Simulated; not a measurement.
Crystal: Zr2AlSi.

```
CELL_PARAMETERS angstrom
3.84949 0.00000 0.00000
0.00000 1.92723 5.09051
0.00000 -1.92723 5.09051
ATOMIC_POSITIONS crystal
Zr 0.50000 0.85629 0.85629
Zr 0.00000 0.14342 0.14342
Si 0.50000 0.57973 0.57973
Al 0.00000 0.42056 0.42056
```

The cell comes from a database or a generator and needn't be the stable form of this composition.

Base run:

* Program: an electronic-structure code
* Functional: LDA
* Potentials or basis: all-electron LAPW, scalar-relativistic
* Cutoff: 173 eV
* Density cutoff: 694 eV
* Basis error allowed: 0.002 eV/atom
* k mesh: 7 × 7 × 7
* Occupations: fermi-dirac, width 0.05 eV
* Spin: no spin polarisation

Its results: pressure -6.0 GPa; largest force 0.046 eV/Å.

The run is repeated on the same cell with these changes: functional from LDA to PBEsol. What comes out?

Pressure -3.3 GPa; largest force 0.076 eV/Å.

PBEsol binds less tightly than LDA, so the same cell stands under more pressure.

Not every run made on this cell is shown here.

Wall-clock times with 4 atoms in the input: PBEsol band structure, 33 s; LDA band structure, 34 s. They ran on 2 threads of Arm Neoverse V2. Each time covers all that its run computed. The hosts were shared, so the times are rough. The program was a development build.
